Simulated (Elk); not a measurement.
# Nb3Si: Fourier components of the all-electron density

```xyz
4
Lattice="4.0839 0.0000 0.0000 0.0000 4.0839 0.0000 0.0000 0.0000 4.0839" Properties=species:S:1:pos:R:3 pbc="T T T"
Nb    0.0000    2.0419    2.0419
Nb    2.0419    2.0419    0.0000
Nb    2.0419    0.0000    2.0419
Si    0.0000    0.0000    0.0000
```

Atom numbers follow the list: Nb1, Nb2, Nb3, Si4.

Structure from Materials Project entry mp-1004 (possibly hypothetical), not relaxed further.

Spin polarisation is left out, and whether a magnetic state lies lower isn't shown here.

Theory: Elk 11.2.3 with local patches, DFT, PBE, all-electron APW+lo, Dirac cores, scalar-relativistic bands.

Settings: a Γ-centred 7×7×7 k mesh, Fermi–Dirac smearing of 0.0544 eV, R·Kmax = 8 on the mean sphere radius, lmax = 10, no spin polarisation; Elk's stock basis has no local orbital for empty d or f shells, so empty levels can lie too high; no run of a second program bears this one out, and levels, gaps and moments can depend on Elk's basis and start.

|F| is in electrons for the cell listed above (4 atoms), for atoms at rest (no thermal factor, no anomalous dispersion); h k l refer to that cell's reciprocal vectors, one member of each set of equal d and |F|.

Problem. List the first reflections with d and |F|.

Solution. 
| h k l | count | d (Å) | sin θ/λ (1/Å) | F modulus (e) |
| --- | --- | --- | --- | --- |
| 0 1 0 | 6 | 4.0839 | 0.122 | 24.79 |
| 0 1 -1 | 12 | 2.8877 | 0.173 | 23.13 |
| 1 -1 -1 | 8 | 2.3578 | 0.212 | 103.84 |
| 2 0 0 | 6 | 2.0419 | 0.245 | 98.63 |
| 1 0 2 | 24 | 1.8264 | 0.274 | 20.18 |
| 2 -1 -1 | 24 | 1.6672 | 0.300 | 19.61 |
| 2 -2 0 | 12 | 1.4439 | 0.346 | 85.76 |
| 2 1 -2 | 24 | 1.3613 | 0.367 | 17.90 |
| 3 0 0 | 6 | 1.3613 | 0.367 | 17.91 |
| 3 0 1 | 24 | 1.2914 | 0.387 | 17.27 |
| 3 1 -1 | 24 | 1.2313 | 0.406 | 79.06 |
| 2 2 2 | 8 | 1.1789 | 0.424 | 77.37 |
| 0 2 3 | 24 | 1.1327 | 0.441 | 16.07 |
| 2 -3 -1 | 48 | 1.0915 | 0.458 | 15.75 |
| 0 0 4 | 6 | 1.0210 | 0.490 | 71.11 |
| 0 4 -1 | 24 | 0.9905 | 0.505 | 14.95 |
| 3 2 2 | 24 | 0.9905 | 0.505 | 15.04 |
| 3 3 0 | 12 | 0.9626 | 0.519 | 15.06 |
| 1 1 -4 | 24 | 0.9626 | 0.519 | 14.88 |
| 3 1 -3 | 24 | 0.9369 | 0.534 | 67.67 |
| 4 2 0 | 24 | 0.9132 | 0.548 | 66.54 |
| 4 -1 -2 | 48 | 0.8912 | 0.561 | 14.36 |
| 2 3 -3 | 24 | 0.8707 | 0.574 | 14.21 |
| 2 -2 4 | 24 | 0.8336 | 0.600 | 62.76 |
| 4 3 0 | 24 | 0.8168 | 0.612 | 13.61 |
| 0 0 5 | 6 | 0.8168 | 0.612 | 13.76 |
| 4 3 -1 | 48 | 0.8009 | 0.624 | 13.53 |
| 1 -5 0 | 24 | 0.8009 | 0.624 | 13.53 |
| 3 -3 3 | 8 | 0.7859 | 0.636 | 60.31 |
| 1 -5 1 | 24 | 0.7859 | 0.636 | 60.22 |

Problem. What is F(000)?

Solution. The number of electrons in the cell, 137.

The Elk run behind this (4 atoms in its input) needed 82 s (wall time) on one thread of Intel Xeon 6975P-C (Granite Rapids). The command was `OMP_NUM_THREADS=1 elk`. The host was shared, so the time is rough.
